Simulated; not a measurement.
# NiO2: band structure with r2SCAN

NiO2:

```xyz
3
Lattice="2.4377 -1.4070 0.0000 2.4377 1.4070 0.0000 -1.6073 0.0000 4.5253" Properties=species:S:1:pos:R:3 pbc="T T T"
Ni    0.0000    0.0000    0.0000
O     0.0413    0.0000    3.4800
O     3.2268    0.0000    1.0453
```

- Program: an electronic-structure code
- Task: band structure
- Functional: r2SCAN
- Potentials or basis: all-electron LAPW, scalar-relativistic
- Cutoff: 417 eV (chosen from the basis error)
- Basis error allowed: 0.002 eV/atom
- k mesh: 11 × 11 × 6
- Occupations: fermi-dirac, width 0.05 eV
- Spin: collinear spin, ferromagnetic start
- Starting moments: [1.0, 0.0, 0.0] μB

```yaml
Pressure: -18.4 GPa
Largest_force: 2.221 eV/Å
Band_gap_on_the_k_mesh: 1.14 eV, indirect (least direct gap 1.30 eV)
Band_gap_along_the_path: 1.17 eV, indirect (least direct gap 1.26 eV)
Net_moment: 0.00 μB per cell
Absolute_moment: 0.00 μB per cell
```

Forces on the atoms (eV/Å):
```
Ni   0.000  0.000  0.000
O   -0.242  0.000  2.208
O    0.242  0.000 -2.208
```

Stress tensor (GPa, compression positive):
```
-17.19   0.00   2.51
  0.00 -15.81   0.00
  2.51   0.00 -22.08
```

Levels at the corners of the path, in eV from the valence-band top:
Spin up:
| point | band 14 | band 15 | band 16 | band 17 | band 18 | band 19 | band 20 | band 21 |
| --- | --- | --- | --- | --- | --- | --- | --- | --- |
| Γ | -0.72 | -0.57 | -0.50 | -0.15 | 2.28 | 2.42 | 8.30 | 11.99 |
| Y | -1.69 | -1.66 | -1.41 | -1.09 | 2.13 | 2.44 | 12.37 | 12.93 |
| F | -1.70 | -1.44 | -1.40 | -1.01 | 2.05 | 2.37 | 12.38 | 13.34 |
| L | -1.69 | -1.69 | -1.60 | -0.95 | 1.70 | 2.28 | 13.42 | 13.88 |
| I | -2.34 | -1.73 | -0.90 | -0.69 | 1.81 | 1.81 | 14.71 | 15.31 |
Spin down:
| point | band 14 | band 15 | band 16 | band 17 | band 18 | band 19 | band 20 | band 21 |
| --- | --- | --- | --- | --- | --- | --- | --- | --- |
| Γ | -0.72 | -0.57 | -0.50 | -0.15 | 2.28 | 2.42 | 8.30 | 11.99 |
| Y | -1.69 | -1.66 | -1.41 | -1.09 | 2.13 | 2.44 | 12.37 | 12.93 |
| F | -1.70 | -1.44 | -1.40 | -1.01 | 2.05 | 2.37 | 12.38 | 13.34 |
| L | -1.69 | -1.69 | -1.60 | -0.95 | 1.70 | 2.28 | 13.42 | 13.88 |
| I | -2.34 | -1.73 | -0.90 | -0.69 | 1.81 | 1.81 | 14.71 | 15.31 |

Run time: 98 s on 4 threads of Intel(R) Xeon(R) Processor @ 2.70GHz, on a shared host, peak memory 1.3 GiB.

Caveat: forces of over 1 eV/Å show positions far from the minimum, so gaps and moduli don't describe the material at rest; the starting moments weren't kept. r2SCAN opens gaps a little over a GGA but as a rule still falls short of measured ones.
